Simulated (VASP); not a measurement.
## InPd3: band structure with BLYP+D4

InPd3:

```
CELL_PARAMETERS angstrom
-2.06615 2.06615 3.75950
2.06615 -2.06615 3.75950
2.06615 2.06615 -3.75950
ATOMIC_POSITIONS crystal
In 0.00000 0.00000 0.00000
Pd 0.50000 0.50000 0.00000
Pd 0.25000 0.75000 0.50000
Pd 0.75000 0.25000 0.50000
```

The cell comes from a database or a generator and needn't be the stable form of this composition.

| Quantity | Value |
| --- | --- |
| Program | VASP 6.6.1 |
| Task | band structure |
| Functional | BLYP |
| Dispersion | D4 |
| Potentials or basis | VASP PAW PBE potentials, release 54 (In, Pd) |
| Cutoff | 500 eV |
| k mesh | 9 × 9 × 9 |
| Occupations | methfessel-paxton, width 0.1 eV |
| Spin | no spin polarisation |
| Further INCAR settings | ALGO = Normal; EDIFF = 1e-07; NBANDS = 24 |

```json
{"Band gap along the path": "none (metal or under the smearing width)", "Dispersion energy per atom": "-0.926 eV"}
```

Levels at the corners of the path, in eV from the Fermi level:
| point | band 14 | band 15 | band 16 | band 17 | band 18 | band 19 | band 20 | band 21 |
| --- | --- | --- | --- | --- | --- | --- | --- | --- |
| Γ | -0.95 | -0.95 | -0.29 | 2.53 | 4.71 | 5.70 | 5.70 | 6.90 |
| X | -0.89 | -0.64 | -0.61 | -0.61 | -0.16 | 0.93 | 3.90 | 5.04 |
| X | -0.89 | -0.64 | -0.61 | -0.61 | -0.16 | 0.93 | 3.90 | 5.04 |
| Y | -0.98 | -0.73 | -0.66 | -0.30 | -0.30 | 0.97 | 5.58 | 6.78 |
| Y | -0.98 | -0.73 | -0.66 | -0.30 | -0.30 | 0.97 | 5.58 | 6.78 |
| S | -1.34 | -1.33 | -0.43 | -0.08 | -0.04 | 3.69 | 6.47 | 8.49 |
| S | -1.34 | -1.33 | -0.43 | -0.08 | -0.04 | 3.69 | 6.47 | 8.49 |
| Γ | -0.95 | -0.95 | -0.29 | 2.53 | 4.71 | 5.70 | 5.70 | 6.90 |
| Γ | -0.95 | -0.95 | -0.29 | 2.53 | 4.71 | 5.70 | 5.70 | 6.90 |
| Z | -0.54 | -0.39 | -0.39 | -0.29 | 0.83 | 0.83 | 6.10 | 7.27 |
| Z | -0.54 | -0.39 | -0.39 | -0.29 | 0.83 | 0.83 | 6.10 | 7.27 |
| S1 | -1.34 | -1.33 | -0.43 | -0.08 | -0.04 | 3.69 | 6.47 | 8.49 |
| S1 | -1.34 | -1.33 | -0.43 | -0.08 | -0.04 | 3.69 | 6.47 | 8.49 |
| N | -1.48 | -1.43 | -0.54 | -0.19 | 3.02 | 3.87 | 6.27 | 6.74 |
| N | -1.48 | -1.43 | -0.54 | -0.19 | 3.02 | 3.87 | 6.27 | 6.74 |
| P | -1.39 | -0.72 | -0.65 | -0.48 | 0.62 | 0.62 | 5.65 | 6.65 |
| P | -1.39 | -0.72 | -0.65 | -0.48 | 0.62 | 0.62 | 5.65 | 6.65 |
| Y1 | -0.98 | -0.73 | -0.66 | -0.30 | -0.30 | 0.97 | 5.58 | 6.78 |
| Y1 | -0.98 | -0.73 | -0.66 | -0.30 | -0.30 | 0.97 | 5.58 | 6.78 |
| Z | -0.54 | -0.39 | -0.39 | -0.29 | 0.83 | 0.83 | 6.10 | 7.27 |
| X | -0.89 | -0.64 | -0.61 | -0.61 | -0.16 | 0.93 | 3.90 | 5.04 |
| P | -1.39 | -0.72 | -0.65 | -0.48 | 0.62 | 0.62 | 5.65 | 6.65 |

It took 6.1 min on 1 thread of AMD EPYC 7R13 Processor (Zen 3) (shared host), peak memory 0.32 GiB.

Caveat: the log is that of the step along the path at fixed density, whose energy, stress, charges and moments have no meaning; spin-orbit coupling is left out, which moves the levels of the heavy elements.
